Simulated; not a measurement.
## From ZrC to HfC

Computed with DFT PBE, scalar-relativistic, plane waves, PAW. All cells share a 420 eV cutoff and Γ-centred k meshes spaced at most about 0.3 Å⁻¹ (about 0.25 or finer for metals, 2π included). No spin polarisation.

Energies over the elements count from the elements' standard structures at the same level, with no fitted energy shifts.

ZrC in the rock salt type (Fm-3m (No. 225); COD) has a = 4.709 Å, 13.05 Å³/atom, shortest distance 2.35 Å (Zr–C), formation energy -0.86 eV/atom, no gap on its mesh:

```cif
data_structure
_symmetry_space_group_name_H-M 'Fm-3m'
_symmetry_Int_Tables_number 225
_cell_length_a 4.7086
_cell_length_b 4.7086
_cell_length_c 4.7086
_cell_angle_alpha 90.000
_cell_angle_beta 90.000
_cell_angle_gamma 90.000
_cell_volume 104.40
loop_
_atom_site_label
_atom_site_type_symbol
_atom_site_symmetry_multiplicity
_atom_site_Wyckoff_symbol
_atom_site_fract_x
_atom_site_fract_y
_atom_site_fract_z
_atom_site_occupancy
Zr1 Zr 4 b 0.50000 0.00000 0.00000 1
C1 C 4 a 0.00000 0.00000 0.00000 1
```

**Question.** Predict cell, gap and energy of HfC in the same type.

**Answer.** HfC (COD) has a = 4.651 Å, 12.58 Å³/atom, shortest distance 2.33 Å (Hf–C), formation energy -0.92 eV/atom, no gap on its mesh. The volume per atom changes by -3.6 % and the formation energy by -0.06 eV/atom (from unrounded values). The covalent radius goes from 1.75 Å (Zr) to 1.75 Å (Hf), a change of +0.00 Å, and the nearest contact of that site goes from 2.35 Å (Zr–C) to 2.33 Å (Hf–C); the electronegativity goes from 1.33 to 1.30.

```
Hf C
1.0
     0.00000    2.32567    2.32567
     2.32567    0.00000    2.32567
     2.32567    2.32567    0.00000
Hf C
1 1
Direct
  0.50000 0.50000 0.50000
  0.00000 0.00000 0.00000
```

Spin–orbit coupling, which can matter for Hf, is left out. The reference form of C is held partly by dispersion forces, which this level lacks. A negative formation energy doesn't yet make a cell stable against other compositions.

Replacing Zr by Hf shrinks the cell by 3.6 % in volume, although the tabulated covalent radii are equal. The contraction follows from the filled 4f shell of Hf, which screens the nuclear charge poorly, with relativistic contraction of the inner and s shells adding to it. This offsets the size increase otherwise expected on going down group 4.

The absence of a gap in both carbides fits their known metallic conductivity. Metal d and C 2p states form strong covalent bonds, and the valence electron count of group 4 carbides largely fills the bonding states, leaving the Fermi level near a minimum in the density of states rather than in a true gap.

The slightly more negative formation energy of HfC probably reflects better overlap of the more extended 5d orbitals with C 2p. The small electronegativity difference is a weak argument by itself, and the cohesion of the two parent metals also enters; the carbon reference cancels in the comparison. The results describe full carbon occupancy, whereas real samples often contain carbon vacancies.
